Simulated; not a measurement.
# How much do the gradients of Si3Mo5 depend on the method?

Cell: an entry of the Crystallography Open Database (COD), its atoms then relaxed with PBE in this cell.

Space group I4/mcm (No. 140); a = 9.6200, c = 4.9000 Å.

| site | Wyckoff | site symmetry | x | y | z |
| --- | --- | --- | --- | --- | --- |
| Si1 | 4a | 422 | 0.0000 | 0.0000 | 0.2500 |
| Si3 | 8h | m.2m | 0.6674 | 0.1674 | 0.5000 |
| Mo7 | 4b | -42m | 0.5000 | 0.0000 | 0.7500 |
| Mo9 | 16k | m.. | 0.0767 | 0.2240 | 0.0000 |

One atom of each set is listed; the run and its k-mesh use a cell of 16 atoms with edges of 7.23, 7.23, 7.23 Å.

First run. Method: Kohn–Sham DFT, PBE, plane waves and PAW, scalar-relativistic, 420 eV cutoff, Γ-centred 8×8×8 k-points, Fermi–Dirac smearing 0.05 eV.

```csv
site,V_zz (10²¹ V/m²),η
Si1,3.40,0.00
Si3,4.03,0.34
Mo7,1.67,0.00
Mo9,4.63,0.76
```

Second run. The same atoms and settings, except that the functional is LDA.

Problem. Given the first result, estimate the second.

Solution. 

```
site  V_zz     η  change of V_zz
 Si1  3.46  0.00           +0.06
 Si3  4.12  0.34           +0.09
 Mo7  1.19  0.00           -0.48
 Mo9  4.66  0.81           +0.03
```

The largest change of V_zz is on Mo7, from 1.67 to 1.19. In per cent, |V_zz| changes by +2 on Si, +1 on Mo (all sites that start above 2).

The run finds no gap above 0.1 eV (a metal, or nearly one), so the gradients can move by 10 % or more with the k-mesh. Without spin–orbit coupling (the program notes it for Mo) the gradients can shift by some per cent, and by up to a factor of two, as the program warns.
For the first run: At this cell the principal stresses reach 5 GPa in size with PBE, which can matter for small gradients.
For the second run: At this cell the LDA pressure is -7 GPa, so with LDA the cell would shrink if it were relaxed.

Time and hardware: of two timed runs behind this (inputs of 16 atoms), the shorter took 22 s of wall time and the longer 54 s, on 4 threads of Intel Xeon Platinum 8375C (Ice Lake). Launch command: `dft run input.yaml --threads 4 --pin off --max-ram 8192MiB --backend cpu --events-out ev --progress --plain --runs-dir out`. The hosts were shared with other jobs. The program was a development build.
